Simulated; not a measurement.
Crystal: Sr.

```
Sr
1.0
     0.00000    3.04235    3.04235
     3.04235    0.00000    3.04235
     3.04235    3.04235    0.00000
Sr
1
Direct
  0.00000 0.00000 0.00000
```

Base run:

```yaml
Program: an electronic-structure code
Functional: r2SCAN
Potentials_or_basis: all-electron LAPW, scalar-relativistic
Cutoff: 69 eV (chosen from the basis error)
Basis_error_allowed: 0.001 eV/atom
k_mesh: 8 × 8 × 8
Occupations: fermi-dirac, width 0.05 eV
Spin: no spin polarisation
```

Its results: pressure 0.1 GPa.

Problem. The run is repeated on the same cell with these changes: functional from r2SCAN to LDA. What comes out?

Solution. Pressure -1.6 GPa.

Of two timed runs behind this, the shorter took 1.8 s of wall time and the longer 4.6 s, on one thread of AMD EPYC 7R43 (Zen 3) or Intel Xeon Platinum 8488C (Sapphire Rapids). Shared hosts; development build.
